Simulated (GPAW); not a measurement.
GaSb: single point with PBE

The system is GaSb.

```
Sb Ga
1.0
    -0.03059    3.05900    3.05900
     3.05900   -0.03059    3.05900
     3.02841    3.02841    0.00000
Sb Ga
1 1
Direct
  0.75000 0.75000 0.75000
  0.00000 0.00000 0.00000
```

The cell isn't the ideal one: strain = -0.02.

| Quantity | Value |
| --- | --- |
| Program | GPAW 26.7.0 |
| Task | single point |
| Functional | PBE |
| Potentials or basis | GPAW PAW data sets (gpaw-data 1.2.1) |
| Cutoff | 600 eV |
| Basis | pw |
| k mesh | 8 × 8 × 8 |
| Occupations | fermi-dirac, width 0.05 eV |
| Spin | no spin polarisation |
| Maxiter | 150 |

The pressure is 2.4 GPa, the largest force is 0.156 eV/Å and the band gap on the k mesh is 0.09 eV, direct.

Forces on the atoms (eV/Å):
```
Sb   0.000  0.000 -0.156
Ga   0.000  0.000  0.156
```

Stress tensor (GPa, compression positive):
```
2.39 1.18 0.00
1.18 2.39 0.00
0.00 0.00 2.37
```

Levels at points of the mesh, in eV from the valence-band top:
| k point | band 5 | band 6 | band 7 | band 8 | band 9 | band 10 | band 11 | band 12 | band 13 | band 14 |
| --- | --- | --- | --- | --- | --- | --- | --- | --- | --- | --- |
| (0.00, 0.00, 0.00) | -28.76 | -11.47 | -0.06 | -0.05 | 0.00 | 0.09 | 2.67 | 2.80 | 2.92 | 5.83 |
| (0.50, 0.00, 0.00) | -28.76 | -9.95 | -6.33 | -1.13 | -1.13 | 0.49 | 3.72 | 3.86 | 6.53 | 9.29 |
| (0.50, 0.00, 0.50) | -28.75 | -9.09 | -6.79 | -2.58 | -2.58 | 0.91 | 1.25 | 8.70 | 8.71 | 10.11 |
| (0.50, 0.50, 0.00) | -28.75 | -9.10 | -6.78 | -2.67 | -2.50 | 0.89 | 1.28 | 8.71 | 8.75 | 10.08 |
| (0.50, 0.50, 0.50) | -28.76 | -9.85 | -6.38 | -1.22 | -1.21 | 0.35 | 3.67 | 3.81 | 6.45 | 9.36 |

It took 54 s on 1 thread of Arm Neoverse V1, on a shared host, peak memory 0.23 GiB.

Caveat: the density grid can change from cell to cell, which puts small steps into energies and stress; spin-orbit coupling is left out, which moves the levels of the heavy elements. A k mesh can miss the band edges.
